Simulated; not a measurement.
## Zr₃Si: symmetry broken, then relaxed

Theory: DFT PBEsol, scalar-relativistic, plane waves, PAW. Cutoff 420 eV, Γ-centred 6×6×8 k-points, Gaussian smearing of 0.15 eV. No spin polarisation. Energies are free energies at this smearing, counted from the undisturbed cell; pressure is positive in compression.

The starting cell (relaxed at this level; it needn't be the usual structure):

```yaml
crystal:
  lattice:
    - [6.01667, 0.00000, 0.00000]
    - [-3.00833, 5.21059, 0.00000]
    - [0.00000, 0.00000, 4.91283]
  atoms:
    - { symbol: Zr, position: [0.34459, 0.17229, 0.75000] }
    - { symbol: Zr, position: [0.82771, 0.17229, 0.75000] }
    - { symbol: Zr, position: [0.82771, 0.65541, 0.75000] }
    - { symbol: Zr, position: [0.65541, 0.82771, 0.25000] }
    - { symbol: Zr, position: [0.17229, 0.82771, 0.25000] }
    - { symbol: Zr, position: [0.17229, 0.34459, 0.25000] }
    - { symbol: Si, position: [0.66667, 0.33333, 0.25000] }
    - { symbol: Si, position: [0.33333, 0.66667, 0.75000] }
```

The atoms are displaced (Å, in the unstrained cell):

| atom | ux | uy | uz |
| --- | --- | --- | --- |
| Zr1 | 0.030 | 0.025 | 0.001 |
| Zr2 | 0.005 | 0.061 | -0.034 |
| Zr3 | 0.021 | -0.037 | -0.033 |
| Zr4 | -0.023 | 0.022 | -0.013 |
| Zr5 | 0.042 | 0.021 | 0.063 |
| Zr6 | -0.034 | -0.037 | 0.033 |
| Si7 | -0.031 | -0.003 | -0.036 |
| Si8 | -0.011 | -0.052 | 0.019 |

Cell and atoms are then relaxed.

Task: Does the relaxation return to the undisturbed structure?

Result: No. It ends 14.9 meV/atom below it. The disturbance itself cost 14.1 meV/atom. The final space group reads Cmcm (tolerance 0.05 Å) and the volume changes by -0.14 %.

Final structure:

```
Zr Si
1.0
     6.15398    0.21305   -0.00012
    -2.89249    5.00692    0.00004
    -0.00010   -0.00002    4.89350
Zr Si
6 2
Direct
  0.38243 0.19139 0.74997
  0.85228 0.17661 0.74996
  0.85246 0.67629 0.74995
  0.61760 0.80865 0.25002
  0.14779 0.82345 0.25006
  0.14749 0.32365 0.25004
  0.67301 0.33649 0.24995
  0.32694 0.66347 0.75004
```

The relaxation, step by step (energy from the first step; small jumps at an unchanged geometry come where the plane waves are selected anew for the new cell):

| step | ΔE (meV/atom) | largest force component (eV/Å) | pressure (GPa) |
| --- | --- | --- | --- |
| 1 | 0.0 | 0.811 | 0.27 |
| 2 | 31.2 | 1.612 | 2.68 |
| 3 | -17.2 | 0.298 | 0.14 |
| 4 | -25.6 | 0.284 | 0.05 |
| 5 | -27.2 | 0.231 | -0.01 |
| 6 | -28.8 | 0.022 | 0.31 |
| 7 | -28.9 | 0.012 | -0.08 |
| 8 | -28.9 | 0.005 | 0.00 |
| 9 | -28.9 | 0.005 | 0.00 |

Cost: 3 runs of about 8.5 core-minutes in all, on Intel Xeon 6975P-C (Granite Rapids) (shared hosts).